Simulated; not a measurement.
# SiC (Moissanite 3C) (F-43m): notebook, part 2 of 2

Earlier steps stand in the parts before.

**3. Single point, HSE03, 9.73 Å³/atom (volume scaled by 0.94)**

Input file input.yaml:

```yaml
crystal:
  lattice:
    - [0.0, 2.1345181309, 2.1345181309]
    - [2.1345181309, 0.0, 2.1345181309]
    - [2.1345181309, 2.1345181309, 0.0]
  atoms:
    - { symbol: Si, position: [0.0, 0.0, 0.0] }
    - { symbol: C, position: [0.75, 0.75, 0.75] }
hamiltonian:
  xc: { exchange: pbe, correlation: pbe, exx: { coeff: 0.25, omega: 0.3 } }
  pseudopotentials: { kind: paw }
kpoints:
  mp_grid: { grid: [5, 5, 5] }
scf:
  occupations: { method: fermi_dirac, width: 0.05 }
output:
  forces: true
  stress: true
  eigenvalues: true
```

Potentials or basis: built-in PAW.

The run is started by

```bash
$ dft run input.yaml --threads 2 --pin off --max-ram 5632MiB --backend cpu --events-out ev --progress --plain --runs-dir out
```

Wall time 3.6 s (2 threads of AMD EPYC 7B13 (Zen 3), shared host); peak memory 0.45 GiB.

The run converged. Its results:

* Free energy: -887.6586 eV
* Pressure: 14.9 GPa
* Band gap on the k mesh: 2.52 eV, indirect (least direct gap 5.87 eV)

Caveat: the k mesh is coarse (spacing up to 0.51 Å⁻¹), so the values aren't converged, least of all with exact exchange; odd divisions of the mesh miss points on the zone boundary, where band edges often lie, so the gap on the mesh can be too wide; the PAW data sets come from PBE, with cores solved anew for the run's functional, which leaves a small shift of forces and pressure; the thresholds are loose for stress.

**4. Single point, HSE03, 9.93 Å³/atom (volume scaled by 0.96)**

Edit input.yaml of step 3 so:

```diff
@@ -2,5 +2,5 @@
   lattice:
-    - [0.0, 2.1345181309, 2.1345181309]
-    - [2.1345181309, 0.0, 2.1345181309]
-    - [2.1345181309, 2.1345181309, 0.0]
+    - [0.0, 2.149550444, 2.149550444]
+    - [2.149550444, 0.0, 2.149550444]
+    - [2.149550444, 2.149550444, 0.0]
   atoms:
```

The run is started by

```bash
$ dft run input.yaml --threads 2 --pin off --max-ram 5632MiB --backend cpu --events-out ev --progress --plain --runs-dir out
```

It took 3.7 s on 2 threads of AMD EPYC 7B13 (Zen 3), shared host; peak memory 0.45 GiB.

The run converged. Its results:

* Free energy: -887.6893 eV
* Pressure: 9.1 GPa
* Band gap on the k mesh: 2.52 eV, indirect (least direct gap 5.84 eV)

Caveat: the k mesh is coarse (spacing up to 0.51 Å⁻¹), so the values aren't converged, least of all with exact exchange; odd divisions of the mesh miss points on the zone boundary, where band edges often lie, so the gap on the mesh can be too wide; the PAW data sets come from PBE, with cores solved anew for the run's functional, which leaves a small shift of forces and pressure; the thresholds are loose for stress.

**5. Single point, HSE03, 10.14 Å³/atom (volume scaled by 0.98)**

Edit input.yaml of step 4 so:

```diff
@@ -2,5 +2,5 @@
   lattice:
-    - [0.0, 2.149550444, 2.149550444]
-    - [2.149550444, 0.0, 2.149550444]
-    - [2.149550444, 2.149550444, 0.0]
+    - [0.0, 2.1643753983, 2.1643753983]
+    - [2.1643753983, 0.0, 2.1643753983]
+    - [2.1643753983, 2.1643753983, 0.0]
   atoms:
```

The run is started by

```bash
$ dft run input.yaml --threads 2 --pin off --max-ram 5632MiB --backend cpu --events-out ev --progress --plain --runs-dir out
```

It took 3.7 s on 2 threads of AMD EPYC 7B13 (Zen 3), shared host; peak memory 0.45 GiB.

It converged, with:

```yaml
Free_energy: -887.7060 eV
Pressure: 3.8 GPa
Band_gap_on_the_k_mesh: 2.52 eV, indirect (least direct gap 5.80 eV)
```

Caveat: the k mesh is coarse (spacing up to 0.50 Å⁻¹), so the values aren't converged, least of all with exact exchange; odd divisions of the mesh miss points on the zone boundary, where band edges often lie, so the gap on the mesh can be too wide; the PAW data sets come from PBE, with cores solved anew for the run's functional, which leaves a small shift of forces and pressure; the thresholds are loose for stress.

**6. Single point, HSE03, 10.35 Å³/atom**

Edit input.yaml of step 5 so:

```diff
@@ -2,5 +2,5 @@
   lattice:
-    - [0.0, 2.1643753983, 2.1643753983]
-    - [2.1643753983, 0.0, 2.1643753983]
-    - [2.1643753983, 2.1643753983, 0.0]
+    - [0.0, 2.179, 2.179]
+    - [2.179, 0.0, 2.179]
+    - [2.179, 2.179, 0.0]
   atoms:
@@ -19 +19,5 @@
   eigenvalues: true
+  write_density: true
+  write_potential: true
+  elf: true
+  volumetric_format: npy
```

Potentials or basis: built-in PAW.

The run is started by

```bash
$ dft run input.yaml --threads 2 --pin off --max-ram 5632MiB --backend cpu --events-out ev --progress --plain --runs-dir out
```

Run time: 3.7 s. Hardware: 2 threads of AMD EPYC 7B13 (Zen 3), shared host; peak memory 0.45 GiB.

The run converged. Its results:

- Free energy: -887.7094 eV
- Pressure: -1.0 GPa
- Band gap on the k mesh: 2.52 eV, indirect (least direct gap 5.76 eV)

Caveat: the k mesh is coarse (spacing up to 0.50 Å⁻¹), so the values aren't converged, least of all with exact exchange; odd divisions of the mesh miss points on the zone boundary, where band edges often lie, so the gap on the mesh can be too wide; the PAW data sets come from PBE, with cores solved anew for the run's functional, which leaves a small shift of forces and pressure; the thresholds are loose for stress.

**7. Single point, HSE03, 10.55 Å³/atom (volume scaled by 1.02)**

Edit input.yaml of step 6 so:

```diff
@@ -2,5 +2,5 @@
   lattice:
-    - [0.0, 2.179, 2.179]
-    - [2.179, 0.0, 2.179]
-    - [2.179, 2.179, 0.0]
+    - [0.0, 2.1934308841, 2.1934308841]
+    - [2.1934308841, 0.0, 2.1934308841]
+    - [2.1934308841, 2.1934308841, 0.0]
   atoms:
```

The run is started by

```bash
$ dft run input.yaml --threads 2 --pin off --max-ram 5632MiB --backend cpu --events-out ev --progress --plain --runs-dir out
```

Run time: 3.5 s. Hardware: 2 threads of AMD EPYC 7B13 (Zen 3), shared host; peak memory 0.47 GiB.

The run converged. Its results:

- Free energy: -887.7011 eV
- Pressure: -5.3 GPa
- Band gap on the k mesh: 2.52 eV, indirect (least direct gap 5.72 eV)

Caveat: the k mesh is coarse (spacing up to 0.50 Å⁻¹), so the values aren't converged, least of all with exact exchange; odd divisions of the mesh miss points on the zone boundary, where band edges often lie, so the gap on the mesh can be too wide; the PAW data sets come from PBE, with cores solved anew for the run's functional, which leaves a small shift of forces and pressure; the thresholds are loose for stress.

**8. Single point, HSE03, 10.76 Å³/atom (volume scaled by 1.04)**

Edit input.yaml of step 7 so:

```diff
@@ -2,5 +2,5 @@
   lattice:
-    - [0.0, 2.1934308841, 2.1934308841]
-    - [2.1934308841, 0.0, 2.1934308841]
-    - [2.1934308841, 2.1934308841, 0.0]
+    - [0.0, 2.2076743409, 2.2076743409]
+    - [2.2076743409, 0.0, 2.2076743409]
+    - [2.2076743409, 2.2076743409, 0.0]
   atoms:
```

The run is started by

```bash
$ dft run input.yaml --threads 2 --pin off --max-ram 5632MiB --backend cpu --events-out ev --progress --plain --runs-dir out
```

It took 4.1 s on 2 threads of AMD EPYC 7B13 (Zen 3), shared host; peak memory 0.48 GiB.

It converged, with:

```
Free energy            : -887.6820 eV
Pressure               : -9.3 GPa
Band gap on the k mesh : 2.52 eV, indirect (least direct gap 5.69 eV)
```

Caveat: the k mesh is coarse (spacing up to 0.49 Å⁻¹), so the values aren't converged, least of all with exact exchange; odd divisions of the mesh miss points on the zone boundary, where band edges often lie, so the gap on the mesh can be too wide; the PAW data sets come from PBE, with cores solved anew for the run's functional, which leaves a small shift of forces and pressure; the thresholds are loose for stress.

**9. Single point, HSE03, 10.97 Å³/atom (volume scaled by 1.06)**

Edit input.yaml of step 8 so:

```diff
@@ -2,5 +2,5 @@
   lattice:
-    - [0.0, 2.2076743409, 2.2076743409]
-    - [2.2076743409, 0.0, 2.2076743409]
-    - [2.2076743409, 2.2076743409, 0.0]
+    - [0.0, 2.2217363401, 2.2217363401]
+    - [2.2217363401, 0.0, 2.2217363401]
+    - [2.2217363401, 2.2217363401, 0.0]
   atoms:
```

Potentials or basis: built-in PAW.

The run is started by

```bash
$ dft run input.yaml --threads 2 --pin off --max-ram 5632MiB --backend cpu --events-out ev --progress --plain --runs-dir out
```

Run time: 4.5 s. Hardware: 2 threads of AMD EPYC 7B13 (Zen 3), shared host; peak memory 0.51 GiB.

It converged, with:

```
Free energy            : -887.6535 eV
Pressure               : -12.8 GPa
Band gap on the k mesh : 2.52 eV, indirect (least direct gap 5.65 eV)
```

Caveat: the k mesh is coarse (spacing up to 0.49 Å⁻¹), so the values aren't converged, least of all with exact exchange; odd divisions of the mesh miss points on the zone boundary, where band edges often lie, so the gap on the mesh can be too wide; the PAW data sets come from PBE, with cores solved anew for the run's functional, which leaves a small shift of forces and pressure; the thresholds are loose for stress.

**10. Equation of state, HSE03**

No new run: the results of the series are fitted here.

Results:

```
Equilibrium volume                      : 10.30 Å³/atom
Bulk modulus                            : 232 GPa
Pressure derivative of the bulk modulus : 3.9 (rough: it moves with the points fitted)
```

Energy against volume, from the lowest point:
```tsv
volume (Å³/atom)	energy (meV/atom)
9.725	25.38
9.932	10.02
10.139	1.70
10.346	0.00
10.553	4.14
10.760	13.68
10.967	27.94
```

Caveat: the k mesh is coarse (spacing up to 0.50 Å⁻¹), so the values aren't converged, least of all with exact exchange; the PAW data sets were made with another functional, which shifts forces and pressure a little.

**11. Against experiment**

Step 2. Against the measured gap of SiC, 2.4 eV (indirect; quoted in “Insight into the structural, elastic and electronic properties of a new orthorhombic 6O-SiC polytype”, 2020, pmc:7200658), the calculated 2.03 eV is off by -0.37 eV. The value is that of HSE03, without temperature or zero-point motion.
